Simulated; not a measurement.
**Ni$_{3}$Sn**

```xyz
4
Lattice="0.0000 2.9323 2.9323 2.9323 0.0000 2.9323 2.9323 2.9323 0.0000" Properties=species:S:1:pos:R:3 pbc="T T T"
Ni    2.9323    2.9323    2.9323
Ni    1.4662    1.4662    1.4662
Ni    4.3985    4.3985    4.3985
Sn    0.0000    0.0000    0.0000
```

Atoms are numbered in the order listed.

The cell is the one relaxed in the Materials Project (mp-11523), not relaxed further here; entries there can be hypothetical.

Spin polarisation is left out, and whether a magnetic state lies lower isn't shown here.

No spin–orbit coupling, which matters for the heavy atoms here.

All numbers are computed: DFT, PBE, all-electron LAPW, scalar-relativistic; DFT, PBE, PAW with the program's default frozen-core files, scalar-relativistic.

For LAPW: a Γ-centred 10×10×10 k mesh, Fermi–Dirac smearing of 0.03 eV, basis error target 1 meV/atom, no spin polarisation. PAW takes a cutoff of 420 eV at this cell. The runs share mesh, smearing and spin set-up. Values come from LAPW unless marked.

```yaml
Pressure_at_this_cell: 6.59 GPa
Band_gap: "none: bands cross the Fermi level, a metal"
Density_of_states_at_the_Fermi_level_0.2_eV_bin: 2.83 states/eV per cell
Löwdin_charges_with_0.56_e_of_the_cell_spilling_out_of_the_atomic_basis_so_their_sizes_and_signs_hang_on_that_basis: Ni1 0.35, Ni2 0.41, Sn4 -0.62 e
Bader_charges_from_the_PAW_run: Ni1 -0.08, Ni2 -0.22, Sn4 +0.51 e
Volume_per_atom: 85.1 bohr³
```

Cost: of two timed runs behind this (inputs of 4 atoms), the shorter needed 37 s of wall time and the longer 82 s, on one thread (processor not recorded). The program was a development build.
